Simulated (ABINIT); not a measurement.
TiSi:

```xyz
2
Lattice="1.8162 -2.1176 0.0000 1.8162 2.1176 0.0000 0.0000 0.0000 3.8039" Properties=species:S:1:pos:R:3 pbc="T T T"
Ti    1.8162    0.0000    0.0000
Si    0.0000    0.0000    1.9020
```

The cell comes from a database or a generator and needn't be the stable form of this composition.

```yaml
Program: ABINIT 10.8.3 (patched build)
Task: relaxation of cell and atoms
Functional: PBE
Dispersion: D2
Potentials_or_basis: JTH PAW PBE v2.0
Cutoff: 408 eV
k_mesh: 10 × 10 × 7
Occupations: fermi-dirac, width 0.05 eV
Spin: no spin polarisation
```

At the start: pressure -2.3 GPa; volume 14.63 Å³/atom.

Task: How do energy, volume and symmetry change on relaxing?

Result: Over 7 steps the energy falls by 2.4 meV/atom and the volume is 14.39 Å³/atom (-1.7 %); space group Cmmm (No. 65, to 0.05 Å).

Step by step:
```tsv
step	energy change (eV)	largest force (eV/Å)	pressure (GPa)	volume (Å³)
1	0.0000	0.0000	-2.34	29.26
2	-0.0028	0.0000	-1.41	29.05
3	-0.0046	0.0000	0.14	28.73
4	-0.0047	0.0000	0.11	28.73
5	-0.0048	0.0000	0.01	28.77
6	-0.0048	0.0000	0.00	28.77
7	-0.0048	0.0000	-0.01	28.78
```

Final structure:
```xyz
2
Lattice="1.7942 -2.1180 0.0000 1.7942 2.1180 0.0000 0.0000 0.0000 3.7862" Properties=species:S:1:pos:R:3 pbc="T T T"
Ti    1.7942    0.0000    0.0000
Si    0.0000    0.0000    1.8931
```

Caveat: pairwise dispersion overbinds metals, which lowers pressure and volume.

The PBE+D2 cell relaxation behind this (2 atoms in its input) took 3.5 min (wall time) on one thread of Arm Neoverse V1. Launch command: `abinit run.abi > log 2>&1`. The host was shared, so the time is rough.
